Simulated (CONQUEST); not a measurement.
Something may be wrong with this CONQUEST 1.3 calculation of TcB.

File Conquest_input:

```
IO.Title TcB
IO.Coordinates coords.dat
IO.FractionalAtomicCoords T
IO.Iprint 2
IO.Iprint_init 1
General.NumberOfSpecies 2
General.PseudopotentialType hamann
General.DistanceUnits A
General.DFT_D2 T
AtomMove.TypeOfRun static
AtomMove.FullStress T
Grid.GridCutoff 80
DM.SolutionMethod diagon
Diag.MPMesh T
Diag.GammaCentred T
Diag.MPMeshX 5
Diag.MPMeshY 5
Diag.MPMeshZ 3
Diag.kT 0.00367493
minE.SCTolerance 1e-6
SC.MaxIters 60
IO.AtomChargeOutput T
SC.LinearMixingFactor 1.8
SC.MaxPulay 1
%block ChemicalSpeciesLabel
1 98.910 Tc
2 10.810 B
%endblock
```

The input coords.dat:

```
    2.7602303320     0.0000000000     0.0000000000
    0.0000000000     2.8226752690     0.0000000000
    0.0000000000     0.0000000000     4.7808591750
4
  0.0000000000   0.0000000000   0.0000000000 1 T T T
  0.5000000000   0.0000000000   0.5000000000 1 T T T
  0.0000000000   0.5000000000   0.6666666670 2 T T T
  0.5000000000   0.5000000000   0.1666666670 2 T T T
```

Potentials or basis: PseudoDojo NC PBE, SZP, grid cutoff 80 Ha.

Launch:

```sh
$ OMP_NUM_THREADS=1 Conquest
```

Output:

```text
Simulation cell dimensions:     2.7602 A  x     2.8227 A  x     4.7809 A

      Atomic coordinates (A )
         Atom         X         Y         Z  Species
            1    0.0000    0.0000    0.0000        1
            2    2.6080    0.0000    4.5173        1
            3    0.0000    2.6670    6.0230        2
            4    2.6080    2.6670    1.5058        2

         Monkhorst-Pack mesh:   5 x   5 x   3 gamma-centred
        This calculation includes non-local pseudopotentials,
         with a maximum core radius of      7.64217697

    Job title: TcB
    Job to be run: static calculation

    Ground state search:
[... 94 lines left out ...]
          (TS=0 as O(N) or entropic contribution is negligible)
          DFT Total Energy                 :      -154.022270050657625 Ha
          Total number of electrons        :        36.000159151992726
    PulayMixSC: Pulay iteration    54 residual:              0.65416E+00
          Harris-Foulkes Energy            :     -3485.262581579332164 Ha
          (TS=0 as O(N) or entropic contribution is negligible)
          DFT Total Energy                 :       -54.902139440889854 Ha
          Total number of electrons        :        35.999994314449289
    PulayMixSC: Pulay iteration    55 residual:              0.65417E+00
          Harris-Foulkes Energy            :     -3585.731538924983397 Ha
          (TS=0 as O(N) or entropic contribution is negligible)
          DFT Total Energy                 :      -154.022261825512231 Ha
          Total number of electrons        :        36.000159155415197
    PulayMixSC: Pulay iteration    56 residual:              0.65417E+00
[... 6 lines left out ...]
          Harris-Foulkes Energy            :     -3585.750842739818381 Ha
          (TS=0 as O(N) or entropic contribution is negligible)
          DFT Total Energy                 :      -154.022256613278529 Ha
          Total number of electrons        :        36.000159157844926
    PulayMixSC: Pulay iteration    58 residual:              0.65417E+00
          Harris-Foulkes Energy            :     -3485.302060802374854 Ha
          (TS=0 as O(N) or entropic contribution is negligible)
          DFT Total Energy                 :       -54.902116985617027 Ha
          Total number of electrons        :        35.999994309652230
    PulayMixSC: Pulay iteration    59 residual:              0.65417E+00
          Harris-Foulkes Energy            :     -3585.763221513182089 Ha
          (TS=0 as O(N) or entropic contribution is negligible)
          DFT Total Energy                 :      -154.022253316487991 Ha
          Total number of electrons        :        36.000159159571474
    PulayMixSC: Pulay iteration    60 residual:              0.65417E+00
          ********** LateSC **********
  Error in process    1
  lateSC: too many iterations:         60        60

MPI_ABORT
```

Question: What happened, and what is wrong with the input?

Answer: The run did not converge. The input holds a flaw that was put in on purpose: mixing factor far too high (SC.LinearMixingFactor = 1.8; SC.MaxPulay = 1).

The PBE+D2 single point behind this lasted 71 s of wall time on one thread of AMD EPYC 9R45 (Zen 5). The host was shared, so the time is rough.
